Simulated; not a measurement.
Runs of the program on TiRh. It takes space group Pm-3m (No. 221, cubic). Conventional cell: a = 3.115 Å, b = 3.115 Å, c = 3.115 Å, α = 90.00°, β = 90.00°, γ = 90.00°. Rh (site symmetry m-3m) is surrounded by 8 Ti at 2.70 Å. Around Ti (site symmetry m-3m) lie 8 Rh at 2.70 Å. The cell comes from a database or a generator and needn't be the stable form of this composition.

```csv
task,level,cutoff (eV),smearing,pressure (GPa)
band structure,r2SCAN,263,fermi-dirac 0.05 eV,-4.5
band structure,LDA,262,fermi-dirac 0.05 eV,-13.1
single point,LDA,262,gaussian 0.02 eV,-13.1
band structure,PBEsol,263,fermi-dirac 0.05 eV,(a)
```

Alike in all rows: potentials or basis all-electron LAPW, scalar-relativistic; no spin polarisation; cell as given; k mesh 9 × 9 × 9; basis error allowed 0.001 eV/atom.

Task: Fill in the values left out.

Result: (a) -8.0.

Not every run made on this cell is shown here.

Cost: 4 timed runs behind this (inputs of 2 atoms) needed 9 to 15 s of wall time each, on one thread of Arm Neoverse V2 or Intel Xeon at 2.7 GHz. The hosts were shared with other jobs. The program was a development build.
